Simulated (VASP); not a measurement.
# Bands with their orbital characters: which cutoff ENCUT (eV) is enough?

VASP 6.6.1, bands with their orbital characters. Wanted: smallest gap over path and mesh within 0.01 eV; orbital make-up of the valence top within 0.02; orbital make-up of the conduction bottom within 0.02.

Each entry is the loosest tested value from which on all tighter ones lie within half of the tolerance of the tightest run of that material's series.

| Material | Functional | Smallest gap over path and mesh: cutoff ENCUT (eV) | Orbital make-up of the valence top: cutoff ENCUT (eV) | Orbital make-up of the conduction bottom: cutoff ENCUT (eV) |
|---|---|---|---|---|
| SiC (F-43m) | r2SCAN | 500 | ≤ 300 | ≤ 300 |
| GaN (P6_3mc) | PBE | 500 | 350 | ≤ 250 |
| CdSe (P6_3mc) | PBE | 350 | ≤ 250 | ≤ 250 |
| C (Fd-3m) | PBEsol | 500 | ≤ 250 | 300 |
| GaN (F-43m) | PBE | 500 | 400 | ≤ 300 |
| GaN (P6_3mc) | PBEsol | 500 | 400 | ≤ 250 |
| BAs (F-43m) | PBEsol | 300 | ≤ 250 | ≤ 250 |

A ≤ means that even the loosest run tried was enough; a > means that the value before the tightest run was still off, so the need isn't settled.

In 7 of the 7 series the smallest gap over path and mesh asks for a tighter value than the orbital make-up of the valence top.

## The tuned input of one series: GaN (P6_3mc), bands with their orbital characters

PBEsol, projected bands; PAW potentials Ga_d, N (PBE set).

INCAR:
```
  PREC = Normal
  ENCUT = 500
  EDIFF = 1E-6
  ISMEAR = 0
  SIGMA = 0.02
  LASPH = True
  LREAL = False
  ALGO = Normal
  NELM = 120
  LWAVE = False
  LCHARG = False
  NBANDS = 26
  KPAR = 4
  GGA = PS
  LORBIT = 11
```

KPOINTS:
```
Automatic mesh
0
Gamma
  6 6 3
  0 0 0
```

KPOINTS_OPT:
```
path GMKGALHA,LM,KH
10
line-mode
reciprocal
 0.0000000000  0.0000000000  0.0000000000  G
 0.5000000000  0.0000000000  0.0000000000  M

 0.5000000000  0.0000000000  0.0000000000  M
 0.3333333333  0.3333333333  0.0000000000  K

 0.3333333333  0.3333333333  0.0000000000  K
 0.0000000000  0.0000000000  0.0000000000  G

 0.0000000000  0.0000000000  0.0000000000  G
 0.0000000000  0.0000000000  0.5000000000  A

 0.0000000000  0.0000000000  0.5000000000  A
 0.5000000000  0.0000000000  0.5000000000  L

 0.5000000000  0.0000000000  0.5000000000  L
 0.3333333333  0.3333333333  0.5000000000  H

 0.3333333333  0.3333333333  0.5000000000  H
 0.0000000000  0.0000000000  0.5000000000  A

 0.5000000000  0.0000000000  0.5000000000  L
 0.5000000000  0.0000000000  0.0000000000  M

 0.3333333333  0.3333333333  0.0000000000  K
 0.3333333333  0.3333333333  0.5000000000  H
```

POSCAR:
```
GaN
1.0
    3.1800000000      0.0000000000      0.0000000000
   -1.5900000000      2.7539607840      0.0000000000
    0.0000000000      0.0000000000      5.1660000000
Ga N
2 2
Direct
    0.6666666667      0.3333333333      0.5000000000
    0.3333333333      0.6666666667      0.0000000000
    0.6666666667      0.3333333333      0.8750000000
    0.3333333333      0.6666666667      0.3750000000
```

Commands:
```
cat potpaw_PBE.64/Ga_d/POTCAR potpaw_PBE.64/N/POTCAR > POTCAR
mpirun -np 4 vasp_std > vasp.out
```

Wall time of the runs: r2SCAN relaxation (2 atoms), 3.1 min on 2 MPI ranks; PBEsol relaxation (3 runs, 2 to 4 atoms), 49 s to 6.5 min each on 2 to 4 MPI ranks; PBE relaxation (2 runs, 4 atoms), 4.2 to 9.2 min each on 4 MPI ranks; PBE relaxation with spin-orbit coupling (2 atoms), 20 min on 2 MPI ranks. They ran on various AMD EPYC and Intel Xeon processors. Launch command of the longest: `mpirun -np 2 vasp_ncl > vasp.out`. This isn't a like-for-like benchmark. The hosts were shared with other jobs, which can slow a run.
